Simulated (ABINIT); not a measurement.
# YbP (Fm-3m) in ABINIT: notebook

The runs below take YbP through single point, with r2SCAN.

Everything below comes from runs of ABINIT 10.8.3 (patched build). Logs are shortened: lines on timing, memory, paths and dates and some standing lists are left out, and cuts for length are marked. The log counts tension as positive stress, the text compression.

## 1. Starting point

It takes space group Fm-3m (No. 225, cubic). The conventional cell has a = 5.551 Å, b = 5.551 Å, c = 5.551 Å, α = 90.00°, β = 90.00°, γ = 90.00°. Yb (site symmetry m-3m) is surrounded by 6 P at 2.78 Å. P (site symmetry m-3m) is surrounded by 6 Yb at 2.78 Å.

## 2. Single point, r2SCAN, collinear spin, ferromagnetic start

File run.abi:

```
# Pseudopotentials
pp_dirpath "./"
pseudos "Yb.GGA_PBE-dft.xml, P.GGA_PBE-dft.xml"

# Structure
acell 7.4181261303 7.4181261303 7.4181261303
rprim
     0.0000000000     0.7071067812     0.7071067812
     0.7071067812     0.0000000000     0.7071067812
     0.7071067812     0.7071067812     0.0000000000
ntypat 2
znucl 70 15
natom 2
typat 1 2
xred
     0.5000000000     0.5000000000     0.5000000000
     0.0000000000     0.0000000000     0.0000000000

# Plane-wave basis
ecut 489.804952 eV
pawecutdg 36.0

# k points
kptopt 1
ngkpt 8 8 8
nshiftk 1
shiftk 0.0 0.0 0.0

# Exchange and correlation
ixc -497498
usekden 1
pawxcdev 0

# Bands and occupations
nband 22
occopt 3
tsmear 0.05 eV

# Spin
nsppol 2
spinat
     0.0000000000     0.0000000000     1.0000000000
     0.0000000000     0.0000000000     0.0000000000

# SCF cycle
nstep 100
tolvrs 1.0e-7

# Output
iomode 3
prtwf 0
prtden 0
prteig 0
prtebands 0
```

Potentials or basis: unnamed-code PAW PBE default generated set, frozen core.

On the command line:

```bash
mpirun --bind-to none -np 4 abinit run.abi > log 2>&1
```

run.abo:

```text
[... set-up lines left out ...]
 ETOT  1  -217.13522656912    -2.171E+02 6.913E+00 4.001E+02 1.237E+00 1.237E+00
 ETOT  2  -221.47842469238    -4.343E+00 4.468E+00 6.875E+02 1.083E+00 1.541E-01
 ETOT  3  -217.54418084553     3.934E+00 3.045E+00 1.511E+02 1.293E-01 2.477E-02
 ETOT  4  -217.55356674190    -9.386E-03 1.251E+00 1.276E+02 1.894E-02 1.906E-02
 ETOT  5  -217.61496734232    -6.140E-02 2.160E-01 1.365E+02 1.150E-02 2.292E-02
 ETOT  6  -217.46832601142     1.466E-01 2.186E-01 9.206E+01 1.009E-01 9.893E-02
 ETOT  7  -217.25072982035     2.176E-01 3.283E-01 1.572E+01 7.769E-02 7.180E-02
 ETOT  8  -217.26325991600    -1.253E-02 1.686E-01 1.676E+01 1.147E-01 1.865E-01
 ETOT  9  -217.27415618637    -1.090E-02 7.902E-02 2.884E+01 1.916E-02 1.673E-01
 ETOT 10  -217.29285189359    -1.870E-02 2.371E-02 6.616E+01 4.568E-01 2.895E-01
[... 27 lines left out ...]
 ETOT 38  -217.25606140009     1.345E-07 5.783E-03 1.730E-04 1.086E-03 3.800E-01
 ETOT 39  -217.25606167162    -2.715E-07 8.668E-04 3.436E-04 2.331E-03 3.777E-01
 ETOT 40  -217.25606149956     1.721E-07 7.267E-03 4.211E-05 3.760E-03 3.814E-01
 ETOT 41  -217.25606155478    -5.523E-08 6.352E-04 8.740E-05 1.452E-03 3.829E-01
 ETOT 42  -217.25606149558     5.920E-08 5.762E-03 6.410E-06 2.414E-03 3.805E-01
 ETOT 43  -217.25606149648    -8.938E-10 5.540E-04 7.024E-07 8.929E-05 3.806E-01
 ETOT 44  -217.25606149840    -1.922E-09 4.659E-03 7.671E-07 1.078E-04 3.807E-01
 ETOT 45  -217.25606149846    -6.156E-11 4.843E-04 1.409E-07 2.650E-04 3.809E-01
 ETOT 46  -217.25606149851    -5.389E-11 3.425E-03 2.873E-07 1.861E-05 3.809E-01
 ETOT 47  -217.25606149841     1.077E-10 4.202E-04 3.899E-08 1.088E-04 3.808E-01

 At SCF step   47       nres2   =  3.90E-08 < tolvrs=  1.00E-07 =>converged.

Result for kinetic energy density :

--------------------------------------------------------------------------------
 Total kinetic energy density [Ha/Bohr^3]
)     Maximum=    1.4813E+00  at reduced coord.    0.4889    0.5111    0.5111
)     Minimum=    2.4968E-03  at reduced coord.    0.2444    0.2444    0.2444
   Integrated=    1.6073E+01
 Spin up density      [Ha/Bohr^3]
)     Maximum=    7.4400E-01  at reduced coord.    0.4889    0.5111    0.5111
)     Minimum=    1.2618E-03  at reduced coord.    0.2444    0.2444    0.2444
   Integrated=    8.0757E+00
 Spin down density    [Ha/Bohr^3]
)     Maximum=    7.3733E-01  at reduced coord.    0.4889    0.5111    0.5111
)     Minimum=    1.2350E-03  at reduced coord.    0.2444    0.2444    0.2444
   Integrated=    7.9974E+00
 Magnetization (spin up - spin down) [Ha/Bohr^3]
)     Maximum=    6.6666E-03  at reduced coord.    0.4889    0.5111    0.5111
)     Minimum=   -3.8878E-05  at reduced coord.    0.5111    0.4889    0.1556
   Integrated=    7.8348E-02
 Relative magnetization (=zeta, between -1 and 1)
)     Maximum=    1.0734E-02  at reduced coord.    0.7556    0.7556    0.7556
)     Minimum=   -3.1484E-03  at reduced coord.    0.5111    0.4889    0.0889
--------------------------------------------------------------------------------

 Cartesian components of stress tensor (hartree/bohr^3)
  sigma(1 1)= -7.15048786E-05  sigma(3 2)=  0.00000000E+00
  sigma(2 2)= -7.15048786E-05  sigma(3 1)=  0.00000000E+00
  sigma(3 3)= -7.15048786E-05  sigma(2 1)=  0.00000000E+00

--- !ResultsGS
iteration_state: {dtset: 1, }
comment   : Summary of ground state results
lattice_vectors:
- [  0.0000000,   5.2454073,   5.2454073, ]
- [  5.2454073,   0.0000000,   5.2454073, ]
- [  5.2454073,   5.2454073,   0.0000000, ]
lattice_lengths: [   7.41813,    7.41813,    7.41813, ]
lattice_angles: [ 60.000,  60.000,  60.000, ] # degrees, (23, 13, 12)
lattice_volume:   2.8864739E+02
convergence: {deltae:  1.077E-10, res2:  3.899E-08, residm:  4.202E-04, diffor: null, }
etotal    :  -2.17256061E+02
entropy   :   0.00000000E+00
fermie    :   2.10467162E-01
cartesian_stress_tensor: # hartree/bohr^3
- [ -7.15048786E-05,   0.00000000E+00,   0.00000000E+00, ]
- [  0.00000000E+00,  -7.15048786E-05,   0.00000000E+00, ]
- [  0.00000000E+00,   0.00000000E+00,  -7.15048786E-05, ]
pressure_GPa:   2.1037E+00
xred      :
- [  5.0000E-01,   5.0000E-01,   5.0000E-01, Yb]
- [  0.0000E+00,   0.0000E+00,   0.0000E+00,  P]
cartesian_forces: # hartree/bohr
- [ -0.00000000E+00,  -0.00000000E+00,  -0.00000000E+00, ]
- [ -0.00000000E+00,  -0.00000000E+00,  -0.00000000E+00, ]
force_length_stats: {min:   0.00000000E+00, max:   0.00000000E+00, mean:   0.00000000E+00, }
...

 Integrated electronic and magnetization densities in atomic spheres:
 ------------------------------------------------------------------------------------------------------------
 Radius=ratsph(iatom), smearing ratsm=  0.0000. Diff(up-dn)=approximate z local magnetic moment.
    Atom    Radius    up_density   dn_density  Total(up+dn)  Diff(up-dn)
    1 Yb   2.63806    11.232914    10.852111     22.085025     0.380802
    2  P   2.62861     2.342789     2.328041      4.670829     0.014748
 ------------------------------------------------------------------------------------------------------------
  Sum:                13.575702    13.180152     26.755854     0.395550
 Total magnetization (from the atomic spheres):                0.395550
 Total magnetization (exact up - dn):                          0.401845

================================================================================

 ----iterations are completed or convergence reached----

 Mean square residual over all n,k,spin=   12.827E-07; max=  42.025E-05
 reduced coordinates (array xred) for    2 atoms
       0.500000000000      0.500000000000      0.500000000000
       0.000000000000      0.000000000000      0.000000000000
 rms dE/dt=  0.0000E+00; max dE/dt=  0.0000E+00; dE/dt below (all hartree)
    1       0.000000000000      0.000000000000      0.000000000000
    2       0.000000000000      0.000000000000      0.000000000000

 cartesian coordinates (angstrom) at end:
    1      2.77574999817091     2.77574999817091     2.77574999817091
    2      0.00000000000000     0.00000000000000     0.00000000000000

 cartesian forces (hartree/bohr) at end:
    1     -0.00000000000000    -0.00000000000000    -0.00000000000000
    2     -0.00000000000000    -0.00000000000000    -0.00000000000000
 frms,max,avg= 0.0000000E+00 0.0000000E+00   0.000E+00  0.000E+00  0.000E+00 h/b

 cartesian forces (eV/Angstrom) at end:
    1     -0.00000000000000    -0.00000000000000    -0.00000000000000
    2     -0.00000000000000    -0.00000000000000    -0.00000000000000
 frms,max,avg= 0.0000000E+00 0.0000000E+00   0.000E+00  0.000E+00  0.000E+00 e/A
 length scales=  7.418126130300  7.418126130300  7.418126130300 bohr
              =  3.925503293096  3.925503293096  3.925503293096 angstroms
 Fermi (or HOMO) energy (hartree) =   0.21047   Average Vxc (hartree)=  -0.40094
 Magnetization (Bohr magneton)=  4.01844646E-01
 Total spin up =  1.47009223E+01   Total spin down =  1.42990777E+01
 Eigenvalues (hartree) for nkpt=  29  k points, SPIN UP:
 kpt#   1, nband= 22, wtk=  0.00195, kpt=  0.0000  0.0000  0.0000 (reduced coord)
  -1.72912   -0.67874   -0.67874   -0.67874   -0.18698    0.16796    0.16796    0.16796
   0.17555    0.18489    0.18489    0.18489    0.26105    0.26105    0.26105    0.32295
   0.32295    0.32295    0.35572    0.35572    0.42773    0.58783
      occupation numbers for kpt#   1
   1.00000    1.00000    1.00000    1.00000    1.00000    1.00000    1.00000    1.00000
   1.00000    1.00000    1.00000    1.00000    0.00000    0.00000    0.00000    0.00000
   0.00000    0.00000    0.00000    0.00000    0.00000    0.00000
 prteigrs : prtvol=0 or 1, do not print more k-points.

 Eigenvalues (hartree) for nkpt=  29  k points, SPIN DOWN:
 kpt#   1, nband= 22, wtk=  0.00195, kpt=  0.0000  0.0000  0.0000 (reduced coord)
  -1.72185   -0.67408   -0.67408   -0.67408   -0.18608    0.18344    0.18344    0.18344
   0.19073    0.19073    0.19073    0.20459    0.26606    0.26606    0.26606    0.32427
   0.32427    0.32427    0.35677    0.35677    0.42865    0.58832
      occupation numbers for kpt#   1
   1.00000    1.00000    1.00000    1.00000    1.00000    1.00000    1.00000    1.00000
   0.99998    0.99998    0.99998    0.96075    0.00000    0.00000    0.00000    0.00000
   0.00000    0.00000    0.00000    0.00000    0.00000    0.00000
 prteigrs : prtvol=0 or 1, do not print more k-points.

--- !EnergyTerms
iteration_state     : {dtset: 1, }
comment             : Components of total free energy in Hartree
kinetic             :  1.60731055001020E+01
hartree             :  9.90599033446187E+01
xc                  : -8.29233110980150E+00
Ewald energy        : -1.43794267623008E+02
psp_core            :  5.96112069196951E+00
local_psp           : -2.33477277321820E+02
PAW spherical_terms :  4.72152506169964E+01
internal            : -2.17254495900943E+02
'-kT*entropy'       : -1.54592044879615E-03
total_energy        : -2.17256041821392E+02
total_energy_eV     : -5.91183806827489E+03
...

--- !EnergyTermsDC
iteration_state     : {dtset: 1, }
comment             : '"Double-counting" decomposition of free energy'
band_energy         : -4.47469761908515E+00
Ewald energy        : -1.43794267623008E+02
psp_core            :  5.96112069196951E+00
xc_dc               : -9.68516025491703E+01
PAW spherical_terms :  2.19049315213372E+01
internal            : -2.17254515577957E+02
'-kT*entropy'       : -1.54592044879615E-03
total_energy_dc     : -2.17256061498406E+02
total_energy_dc_eV  : -5.91183860371373E+03
...

--- !EnergyTermsWithPAWCore
iteration_state     : {dtset: 1, }
comment             : 'Components of total free energy, including PAW core contributions'
Total energy        : -1.33497558865306E+04
Total energy DC     : -1.33497559062077E+04
Total energy (eV)   : -3.63265363717944E+05
Total energy DC (eV): -3.63265364253382E+05
...

 Cartesian components of stress tensor (hartree/bohr^3)
  sigma(1 1)= -7.15048786E-05  sigma(3 2)=  0.00000000E+00
  sigma(2 2)= -7.15048786E-05  sigma(3 1)=  0.00000000E+00
  sigma(3 3)= -7.15048786E-05  sigma(2 1)=  0.00000000E+00

-Cartesian components of stress tensor (GPa)         [Pressure=  2.1037E+00 GPa]
- sigma(1 1)= -2.10374616E+00  sigma(3 2)=  0.00000000E+00
- sigma(2 2)= -2.10374616E+00  sigma(3 1)=  0.00000000E+00
- sigma(3 3)= -2.10374616E+00  sigma(2 1)=  0.00000000E+00

== END DATASET(S) ==============================================================
================================================================================

 -outvars: echo values of variables after computation  --------
            acell      7.4181261303E+00  7.4181261303E+00  7.4181261303E+00 Bohr
           etotal     -2.1725606150E+02
            fcart     -0.0000000000E+00 -0.0000000000E+00 -0.0000000000E+00
                      -0.0000000000E+00 -0.0000000000E+00 -0.0000000000E+00
            rprim      0.0000000000E+00  7.0710678120E-01  7.0710678120E-01
                       7.0710678120E-01  0.0000000000E+00  7.0710678120E-01
                       7.0710678120E-01  7.0710678120E-01  0.0000000000E+00
           strten     -7.1504878604E-05 -7.1504878604E-05 -7.1504878604E-05
                       0.0000000000E+00  0.0000000000E+00  0.0000000000E+00
           xangst      2.7757499982E+00  2.7757499982E+00  2.7757499982E+00
                       0.0000000000E+00  0.0000000000E+00  0.0000000000E+00
             xred      5.0000000000E-01  5.0000000000E-01  5.0000000000E-01
                       0.0000000000E+00  0.0000000000E+00  0.0000000000E+00
 Calculation completed.
```

Wall time 6.7 min (4 MPI ranks of Arm Neoverse V2, shared host); peak memory 1.5 GiB.

Results:

```
Free energy            : -5911.8386 eV
Pressure               : 2.1 GPa
Band gap on the k mesh : none (metal or under the smearing width)
Net moment             : 0.40 μB per cell
Site moments           : Yb +0.38; P +0.01 μB
```

Caveat: totals of a meta-GGA on PAW files have another zero than those of a GGA; small starting moments can end in a higher magnetic state in this program; the PAW data sets were made with another functional, which shifts forces and pressure a little; spin-orbit coupling is left out, which moves the levels of the heavy elements; without U or exact exchange the f levels are misplaced, which can close gaps and shift moments and volumes; the atomic spheres overlap. The state reached can hang on the start; a lower one may exist.

(Part 1 of 2 ends here.)
